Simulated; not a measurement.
**Compressing BeCo: a fit and a missing row**

BeCo, Pm-3m, a = 2.566 Å. The structure is a COD entry; whether it is the stable form wasn't checked. The program: PBEsol, PAW, 420 eV, Γ-centred 16×16×16 mesh on 2 atoms, Gaussian smearing 0.10 eV; collinear spin, largest moment 0.4 μB. Symmetry fixes shape and atoms, so the cell is only scaled; pressure is positive in compression.

| V (Å³/atom) | P (GPa) |
| --- | --- |
| 7.433 | ? |
| 7.687 | 24.53 |
| 7.940 | 15.08 |
| 8.193 | 6.99 |
| 8.447 | 0.05 |
| 8.700 | -5.91 |
| 8.954 | -11.01 |
| 9.291 | -16.70 |

Task: Take V0 = 8.447 Å³/atom, count pressures from its P0 = 0.05 GPa, fit the third-order Birch–Murnaghan form to the other rows, and predict the missing pressure.

Result: With the Eulerian strain f = ½[(V0/V)^(2/3) − 1] and y = (P − P0)/[3f(1 + 2f)^(5/2)], the form is the line y = B0 + 1.5 B0 (B0′ − 4) f. Rows (f, y): 0.03244, 215.0; 0.02106, 214.6; 0.01028, 213.9; -0.00974, 214.3; -0.01906, 213.2; -0.03076, 212.7. Means f = 0.0007033, y = 213.95; Σ(Δf)² = 0.003003, ΣΔfΔy = 0.09657; the slope is their ratio. y = 213.9 + 32.16 f GPa, so B0 = 213.9 GPa and B0′ = 4 + 2 × (32.16)/(3 × 213.9) = 4.10. At V = 7.433, f = 0.04450, y = 215.33 and P = 35.63 GPa. The run gave 35.58 GPa, so the fit is 0.05 GPa too high, a small miss on the scale of the series. Note that the largest moment runs from 0.29 to 0.47 μB along the series.

The largest moment runs from 0.29 to 0.47 μB along the series, so B0 and B0′ hold the change of the moment too.

Wall times with 2 atoms in the input, where recorded: PBEsol single point (7 runs), 3.7 to 10 s each; PBEsol cell relaxation, 22 s. They ran on one thread of AMD EPYC 9R45 (Zen 5) or Arm Neoverse V1. Launch command of the longest: `dft run input.yaml --threads 1 --pin off --max-ram 3072MiB --backend cpu --events-out ev --progress --plain --runs-dir out`. Each time covers all that its run computed. The hosts were shared, and the program was a development build.
